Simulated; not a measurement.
**VRu: further runs on the relaxed cell**

One table from this session's results is given with a row withheld; the runs are named, their logs left out.

Method: DFT PBE, scalar-relativistic, plane waves, PAW.

1 further run of the same task is left out (set aside as unsound or not needed).

## Starting point

It takes space group Pm-3m (No. 221, cubic). The conventional cell has a = 3.005 Å, b = 3.005 Å, c = 3.005 Å, α = 90.00°, β = 90.00°, γ = 90.00°. Around V (site symmetry m-3m) lie 8 Ru at 2.60 Å. Ru (site symmetry m-3m) has 8 V at 2.60 Å as nearest neighbours.

As a file:

```cif
data_structure
_symmetry_space_group_name_H-M 'Pm-3m'
_symmetry_Int_Tables_number 221
_cell_length_a 3.0048
_cell_length_b 3.0048
_cell_length_c 3.0048
_cell_angle_alpha 90.000
_cell_angle_beta 90.000
_cell_angle_gamma 90.000
_cell_volume 27.13
loop_
_atom_site_label
_atom_site_type_symbol
_atom_site_symmetry_multiplicity
_atom_site_Wyckoff_symbol
_atom_site_fract_x
_atom_site_fract_y
_atom_site_fract_z
_atom_site_occupancy
V1 V 1 b 0.50000 0.50000 0.50000 1
Ru1 Ru 1 a 0.00000 0.00000 0.00000 1
```

This cell was relaxed beforehand with the same method: volume 13.56 Å³/atom, gap on the mesh none (metal).

Set-up of the first run:

input.yaml reads:

```yaml
crystal:
  lattice:
    - [3.0046630121, 0.0, 0.0]
    - [0.0, 3.0046630121, 0.0]
    - [0.0, 0.0, 3.0049410874]
  atoms:
    - { symbol: V, position: [0.5, 0.5, 0.5] }
    - { symbol: Ru, position: [0.0, 0.0, 0.0] }
basis:
  ecutwfc: 420
kpoints:
  mp_grid: { grid: [14, 14, 14] }
  band_path:
    path:
      - [[0.0, 0.0, 0.0], [0.0, 0.49998458, 0.0], [0.49998458, 0.49998458, 0.0], [0.0, 0.0, 0.0], [0.49998458, 0.49998458, 0.50003085], [0.0, 0.49998458, 0.0]]
      - [[0.49998458, 0.49998458, 0.50003085], [0.49998458, 0.49998458, 0.0]]
    npoints: 14
hamiltonian:
  xc: pbe
scf:
  occupations: { method: gaussian, width: 0.1 }
output:
  forces: true
  stress: true
  eigenvalues: true
  populations: true
  dos: { projected: true, de: 0.02, nscf_kmesh: { grid: [21, 21, 21] } }
  bader: true
```

Among the steps run: Bands, states and charges; Back to the database's cell; Volume × 0.97; The cell scaled to 1.03 of its volume; Point at V/V0 = 0.94; The cell scaled to 1.06 of its volume; Point at V/V0 = 0.91; Point at V/V0 = 1.10; Point at V/V0 = 0.88.

One of the session's tables, all rows but one given; the rest of the session is left out.

It belongs to the step «Fit of the equation of state». 

```
volume (Å³/atom)  energy above the lowest point (meV/atom)  pressure (GPa)
          11.937                                     191.3           42.47
          12.344                                     101.0           29.10
          12.750                                      42.1           17.75
          13.157                                         ?               ?
          13.564                                       0.0           -0.03
          13.971                                       9.3           -6.95
          14.378                                      34.9          -12.82
          14.921                                      89.9          -19.25
```

Q: Estimate the row for volume (Å³/atom) = 13.157 from the others.

Worked estimate for «energy above the lowest point (meV/atom)». A straight line through the neighbours (12.750, 42.1) and (13.564, 0.0) gives 42.1 + (0.0 − 42.1) × (13.157 − 12.750) / (13.564 − 12.750) = 21.1; a parabola fitted to 4 rows on both sides gives 9.7.

**Answer.** energy above the lowest point (meV/atom): 9.8; pressure (GPa): 8.13. In «energy above the lowest point (meV/atom)» the line misses by +11.3 and the parabola by -0.1.

Wall time of the runs with 2 atoms in the input, where recorded: PBE fixed-volume relaxation (7 runs), 25 to 34 s each on one thread (processor not recorded); PBE single point (2 runs), 14 to 51 s each on one thread (processor not recorded); PBE cell relaxation, 46 s on one thread of Arm Neoverse V2. Each time covers all that its run computed. Some hosts were shared, and the program was a development build.
